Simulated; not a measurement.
Geometry optimisation: input, command and trajectory.

```yaml
crystal:
  lattice:
    - [3.9554635762, -3.9510377271, 0.0514628416]
    - [3.9554635762, 3.9510377271, 0.0514628416]
    - [-3.8948533646, 0.0, 3.9234500703]
  atoms:
    - { symbol: Ge, position: [0.2699037655, 0.2699037655, 0.4980212712] }
    - { symbol: Ge, position: [0.7300962345, 0.7300962345, 0.5019787288] }
    - { symbol: Pt, position: [0.2652595132, 0.7347404868, 0.5] }
    - { symbol: Pt, position: [0.7347404868, 0.2652595132, 0.5] }
    - { symbol: Pt, position: [0.7201047741, 0.7201047741, 0.0451531251] }
    - { symbol: Pt, position: [0.2798952259, 0.2798952259, 0.9548468749] }
    - { symbol: Pt, position: [0.8012390072, 0.1987609928, 0.0] }
    - { symbol: Pt, position: [0.1987609928, 0.8012390072, 0.0] }
basis:
  ecutwfc: 420
kpoints:
  mp_grid: { grid: [8, 8, 10] }
hamiltonian:
  xc: pbesol
scf:
  occupations: { method: gaussian, width: 0.1 }
output:
  forces: true
  stress: true
  eigenvalues: true
relax:
  adjacent_minimum: "off"
  f_tol: 0.01
  max_steps: 30
  cell: { stress_tol: 0.1, fix: [volume] }
```

```bash
dft run input.yaml --threads 2 --pin off --max-ram 5120MiB --backend cpu --events-out ev --progress --plain --runs-dir out
```

Level of theory: DFT PBEsol, scalar-relativistic, plane waves, PAW.

The volume is held at 1.03 times that of the relaxed cell.

Of 6 frames 5 are shown, positions in Å and forces in eV/Å; the SCF threshold varies from step to step. Steps run on the plane waves of an earlier cell, with a Pulay correction in the pressure. The basis is chosen afresh for the last frame, the zero of the energies, and at times for earlier ones too; energy and pressure step there, also at an unchanged geometry.

```xyz
8
Lattice="3.9555 -3.9510 0.0515 3.9555 3.9510 0.0515 -3.8949 0.0000 3.9234" Properties=species:S:1:pos:R:3:forces:R:3 pbc="T T T" step=1 free_energy_over_end_meV_per_atom=0.55 pressure_GPa=-6.58
Ge    0.1955    0.0000    1.9817    0.0406    0.0000   -0.0036
Ge    3.8206    0.0000    2.0446   -0.0406    0.0000    0.0036
Pt    2.0080    1.8549    2.0132    0.0000   -0.0588    0.0000
Pt    2.0080   -1.8549    2.0132    0.0000    0.0588    0.0000
Pt    5.5208    0.0000    0.2513   -0.0677    0.0000    0.0154
Pt   -1.5048    0.0000    3.7751    0.0677    0.0000   -0.0154
Pt    3.9555   -2.3804    0.0515    0.0000   -0.0610    0.0000
Pt    3.9555    2.3804    0.0515    0.0000    0.0610    0.0000
8
Lattice="3.9609 -3.9539 0.0553 3.9609 3.9539 0.0553 -3.8962 0.0000 3.9115" Properties=species:S:1:pos:R:3:forces:R:3 pbc="T T T" step=2 free_energy_over_end_meV_per_atom=0.16 pressure_GPa=-6.37
Ge    0.2063    0.0000    1.9772    0.0294    0.0000   -0.0011
Ge    3.8193    0.0000    2.0449   -0.0294    0.0000    0.0011
Pt    2.0128    1.8505    2.0110    0.0000    0.0032    0.0000
Pt    2.0128   -1.8505    2.0110    0.0000   -0.0032    0.0000
Pt    5.5178    0.0000    0.2600   -0.0110    0.0000    0.0374
Pt   -1.4923    0.0000    3.7621    0.0110    0.0000   -0.0374
Pt    3.9609   -2.3908    0.0553    0.0000   -0.0201    0.0000
Pt    3.9609    2.3908    0.0553    0.0000    0.0201    0.0000
8
Lattice="3.9632 -3.9549 0.0582 3.9632 3.9549 0.0582 -3.8955 0.0000 3.9053" Properties=species:S:1:pos:R:3:forces:R:3 pbc="T T T" step=3 free_energy_over_end_meV_per_atom=0.02 pressure_GPa=-6.21
Ge    0.2229    0.0000    1.9758    0.0142    0.0000    0.0082
Ge    3.8080    0.0000    2.0459   -0.0142    0.0000   -0.0082
Pt    2.0154    1.8525    2.0109    0.0000   -0.0129    0.0000
Pt    2.0154   -1.8525    2.0109    0.0000    0.0129    0.0000
Pt    5.5147    0.0000    0.2739    0.0068    0.0000   -0.0030
Pt   -1.4838    0.0000    3.7478   -0.0068    0.0000    0.0030
Pt    3.9632   -2.3985    0.0582    0.0000    0.0162    0.0000
Pt    3.9632    2.3985    0.0582    0.0000   -0.0162    0.0000
8
Lattice="3.9673 -3.9573 0.0583 3.9673 3.9573 0.0583 -3.8994 0.0000 3.8988" Properties=species:S:1:pos:R:3:forces:R:3 pbc="T T T" step=4 free_energy_over_end_meV_per_atom=0.01 pressure_GPa=-6.20
Ge    0.2250    0.0000    1.9729    0.0162    0.0000    0.0053
Ge    3.8101    0.0000    2.0424   -0.0162    0.0000   -0.0053
Pt    2.0176    1.8496    2.0076    0.0000   -0.0094    0.0000
Pt    2.0176   -1.8496    2.0076    0.0000    0.0094    0.0000
Pt    5.5245    0.0000    0.2794    0.0038    0.0000   -0.0099
Pt   -1.4894    0.0000    3.7359   -0.0038    0.0000    0.0099
Pt    3.9673   -2.3957    0.0583    0.0000    0.0087    0.0000
Pt    3.9673    2.3957    0.0583    0.0000   -0.0087    0.0000
8
Lattice="3.9667 -3.9559 0.0605 3.9667 3.9559 0.0605 -3.8967 0.0000 3.8986" Properties=species:S:1:pos:R:3:forces:R:3 pbc="T T T" step=6 free_energy_over_end_meV_per_atom=0.00 pressure_GPa=-6.19
Ge    0.2300    0.0000    1.9749   -0.0075    0.0000   -0.0023
Ge    3.8068    0.0000    2.0447    0.0075    0.0000    0.0023
Pt    2.0184    1.8489    2.0098    0.0000    0.0054    0.0000
Pt    2.0184   -1.8489    2.0098    0.0000   -0.0054    0.0000
Pt    5.5239    0.0000    0.2822    0.0021    0.0000    0.0077
Pt   -1.4871    0.0000    3.7373   -0.0021    0.0000   -0.0077
Pt    3.9667   -2.3944    0.0605    0.0000   -0.0038    0.0000
Pt    3.9667    2.3944    0.0605    0.0000    0.0038    0.0000
```

The run took 100 s on 2 threads of AMD EPYC 9R45 96-Core Processor (Zen 5) (shared host), peak memory 1.5 GiB.

Spin–orbit coupling is left out, which can shift energies with elements as heavy as these.